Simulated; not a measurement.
ZrS under changes of volume

One of the cells (18.088 Å³/atom); the others are scaled copies at fixed shape and fractional positions:

```xyz
2
Lattice="0.0000 2.6250 2.6250 2.6250 0.0000 2.6250 2.6250 2.6250 0.0000" Properties=species:S:1:pos:R:3 pbc="T T T"
Zr    0.0000    0.0000    0.0000
S     2.6250    2.6250    2.6250
```

```yaml
Program: an electronic-structure code
Functional: r2SCAN
Potentials_or_basis: all-electron LAPW, scalar-relativistic
Cutoff: 212 eV (chosen from the basis error)
Basis_error_allowed: 0.001 eV/atom
k_mesh: 9 × 9 × 9
Occupations: fermi-dirac, width 0.05 eV
Spin: no spin polarisation
```

| volume (Å³/atom) | energy over the lowest point (meV/atom) | pressure (GPa) |
| --- | --- | --- |
| 17.003 | 17.69 | 7.4 |
| 17.364 | ? | ? |
| 17.726 | 0.00 | 0.8 |
| 18.088 | 1.48 | -2.0 |
| 18.450 | 8.87 | -4.5 |
| 18.811 | 21.58 | -6.7 |
| 19.173 | 39.05 | -8.7 |

Q: What does the run at 17.364 Å³/atom give?

A: Energy over the lowest point 5.15 meV/atom; pressure 3.9 GPa.

Worked out: A Birch-Murnaghan fit of order 3 (a polynomial in V^(-2/3)) to the other rows has its minimum at 17.82 Å³/atom with B0 = V·E''(V) = 140 GPa and B' = 4.4. It gives 5.16 meV/atom at 17.364 Å³/atom, against the run's 5.15, and -dE/dV = 3.9 GPa, against 3.9.

Energies are extrapolated to zero smearing.

Time and hardware: 7 timed runs behind this (r2SCAN single point; inputs of 2 atoms) took 3 to 3.9 s of wall time each (median 3.6 s), on one thread of AMD EPYC 9B45 (Zen 5). Launch command: `dft run input.yaml --threads 1 --pin off --max-ram 3072MiB --backend cpu --events-out ev --progress --plain --runs-dir out`. The hosts were shared, and the program was a development build.
